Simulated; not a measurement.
Run this with the Python package of the program (0.2.0) and show what comes out.

The script, `eps_al2o3.py`:
```python
# -*- coding: utf-8 -*-
"""High-frequency dielectric tensor and Born charges of Al2O3."""

from dataclasses import dataclass

import dft
import numpy as np


@dataclass(frozen=True)
class RunConfig:
    cutoff: int = 510
    functional: str = "lda"
    kmesh: tuple[int, ...] = (8, 8, 8)
    occupations: str = "fixed"


cfg = RunConfig()

crystal = (
    dft.Lattice.from_parameters(6.021492, 6.021492, 6.021492, alpha=28.866, beta=28.866, gamma=28.866)
    .atom("Al", (0.80706128, 0.80706128, 0.80706128))
    .atom("Al", (0.30673961, 0.30673961, 0.30673961))
    .atom("O", (0.97182741, 0.97182741, 0.97182741))
    .atom("O", (0.41787587, 0.41787587, 0.41787587))
    .atom("O", (0.19349481, 0.19349481, 0.19349481))
)

# an insulator: whole occupations
base = crystal.calculation()
base = base.pseudopotentials("paw")
base = base.basis(cfg.cutoff)
base = base.functional(cfg.functional)
base = base.kpoints(*cfg.kmesh)
base = base.occupations(cfg.occupations)
base = base.dielectric()
out = base.run(threads=1, pin="off")
response = out.dielectric
eps = np.asarray(response.eps_inf)

print("eps_inf")
print(np.round(eps, 3) + 0.0)
for site, z in zip(out.lattice.sites, response.zstar_e):
    print(f"{site.symbol:2s} Z* trace/3 = {np.trace(z) / 3:+.3f} e")
print(f"charge neutrality missed by {response.zstar_sum_residual_pre_e:.4f} e before the sum rule")
```

```console
$ python eps_al2o3.py
eps_inf
[[ 3.198 -0.03  -0.018]
 [-0.03   3.307 -0.005]
 [-0.018 -0.005  3.312]]
Al Z* trace/3 = +2.955 e
Al Z* trace/3 = +2.853 e
O  Z* trace/3 = -1.882 e
O  Z* trace/3 = -1.966 e
O  Z* trace/3 = -1.960 e
charge neutrality missed by 0.0014 e before the sum rule
```

Reading the output:
- Under fixed occupations the level called the Fermi level is the highest filled one on the SCF mesh; off the mesh a filled band can lie a little above it.
- Averages over directions belong to no single polarisation, least of all in layered crystals.
- Pressure is positive in compression.
- This cell is a computed structure, which may not be the phase found in nature.
- This is the electronic (clamped-ion) response; a semilocal gap that is too small tends to raise it. The typed mesh is that of the SCF; the response is solved on denser meshes that the run picks.
- Hardware and time: 110 s on 1 thread of Arm Neoverse V1, with other jobs on the host, peak memory 0.84 GiB.
